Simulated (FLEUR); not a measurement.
# CaS (Oldhamite) under changes of volume

One of the cells (22.979 Å³/atom); the others are scaled copies at fixed shape and fractional positions:

```
Ca S
1.0
     0.00000    2.84300    2.84300
     2.84300    0.00000    2.84300
     2.84300    2.84300    0.00000
Ca S
1 1
Direct
  0.00000 0.00000 0.00000
  0.50000 0.50000 0.50000
```

```yaml
Program: FLEUR MaX-R8.1 (later development tree)
Functional: PBEsol
Potentials_or_basis: all-electron
Basis: FLAPW
Kmax: 4.34 1/bohr
k_mesh: 8 × 8 × 8
Occupations: fermi-dirac, width 0.05 eV
Spin: no spin polarisation
```

```tsv
volume (Å³/atom)	energy over the lowest point (meV/atom)	gap on the mesh (eV)
21.600	4.76	2.07
22.060	0.44	2.13
22.519	0.00	2.18
22.979	3.06	2.23
23.439	9.27	2.27
23.898	18.31	2.32
24.358	?	?
```

Q: What does the run at 24.358 Å³/atom give?

A: Energy over the lowest point 29.89 meV/atom; gap on the mesh 2.36 eV.

Worked out: A Birch-Murnaghan fit of order 3 (a polynomial in V^(-2/3)) to the other rows has its minimum at 22.34 Å³/atom with B0 = V·E''(V) = 62 GPa and B' = 4.0. It gives 29.93 meV/atom at 24.358 Å³/atom, against the run's 29.89. A straight line through the other rows of the gap, of slope 2.43 eV per unit of ln V, extrapolates to 2.37 eV, against the run's 2.36.

Energies are extrapolated to zero smearing.

A mesh can miss the band edges.

Run times: 7 timed runs behind this (PBEsol equation of state; inputs of 2 atoms) took 45 to 51 s of wall time each (median 49 s), on one thread of Arm Neoverse V2. Launch command: `inpgen -f crystal.txt -profile fastHighL; fleur_MPI`. The hosts were shared with other jobs.
